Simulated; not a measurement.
Runs of the program on TiRh. Symmetry: P4/mmm, No. 123, tetragonal system. Conventional cell: a = 2.988 Å, b = 2.988 Å, c = 3.350 Å, α = 90.00°, β = 90.00°, γ = 90.00°. Around Rh (site symmetry 4/mmm) lie 8 Ti at 2.70 Å and 4 Rh at 2.99 Å. Around Ti (site symmetry 4/mmm) lie 8 Rh at 2.70 Å and 4 Ti at 2.99 Å.

```csv
task,level,spin,cell,k mesh,cutoff (eV),smearing,points for each segment of the path,atoms under strain,gap on the mesh (eV),pressure (GPa),relaxed volume (Å³/atom)
relaxation of cell and atoms,revPBE+D4,off,relaxed,9 × 9 × 8,420,fermi-dirac 0.05 eV,-,-,none,0.0,14.57
band structure,LDA,"SOC, no magnetisation",as given,7 × 7 × 6,420,fermi-dirac 0.05 eV,14,-,none,-12.1,-
relaxation of cell and atoms,PBEsol,off,relaxed,9 × 9 × 8,420,fermi-dirac 0.05 eV,-,-,none,0.0,14.44
relaxation of cell and atoms,revPBE+D3(BJ),off,relaxed,9 × 9 × 8,420,fermi-dirac 0.05 eV,-,-,none,0.0,(c)
relaxation of cell and atoms,revPBE,off,relaxed,9 × 9 × 8,420,fermi-dirac 0.05 eV,-,-,none,0.0,(a)
band structure,PBEsol,off,as given,9 × 9 × 8,420,fermi-dirac 0.05 eV,14,-,none,-6.7,-
relaxation of cell and atoms,LDA,off,relaxed,9 × 9 × 8,420,fermi-dirac 0.05 eV,-,-,none,0.0,14.07
single point,PBE,off,as given,9 × 9 × 8,420,gaussian 0.012 eV,-,-,none,0.5,-
band structure,BLYP,off,as given,9 × 9 × 8,420,fermi-dirac 0.05 eV,14,-,none,7.8,-
relaxation of cell and atoms,BLYP,off,relaxed,9 × 9 × 8,420,fermi-dirac 0.05 eV,-,-,none,0.0,15.59
band structure,r2SCAN,off,as given,9 × 9 × 8,500,fermi-dirac 0.05 eV,14,-,none,(b),-
elastic constants,PBEsol,off,as given,7 × 7 × 6,420,fermi-dirac 0.05 eV,-,relaxed,none,-6.9,-
```

Alike in all rows: potentials or basis built-in PAW.

**Question.** Estimate the missing entries.

**Answer.** (a) 15.23; (b) -3.0; (c) 14.17.

Caveats: the PAW data sets come from PBE, with cores solved anew for the run's functional, which leaves a small shift of forces and pressure (some runs); the plane-wave basis is chosen anew once the cell has moved, so the energies of steps on either side of that aren't comparable (some runs); pairwise dispersion overbinds metals, which lowers pressure and volume (some runs); the cell is more than 3 GPa from zero pressure, which shifts response properties (some runs); elastic constants of metals need much finer meshes, so these are rough (some runs).

A k mesh can miss the band edges, and rows without SOC leave out spin-orbit coupling on Rh.

A gap of «none» marks a metal or a gap under the smearing width.

Timing: 12 timed runs behind this (inputs of 2 atoms) took 3.3 to 27 s of wall time each (median 17 s), on 2 threads of AMD EPYC (Zen 3). For example: PBE single point, 3.3 s; BLYP band structure, 5.4 s; revPBE cell relaxation, 14 s; revPBE+D3(BJ) cell relaxation, 18 s; BLYP cell relaxation, 22 s; LDA band structure with spin-orbit coupling, 27 s. Launch command: `dft run input.yaml --threads 2 --pin off --max-ram 5632MiB --backend cpu --events-out ev --progress --plain --runs-dir out`. The times give a sense of scale, and aren't a controlled comparison. The hosts were shared with other jobs. The program was a development build.
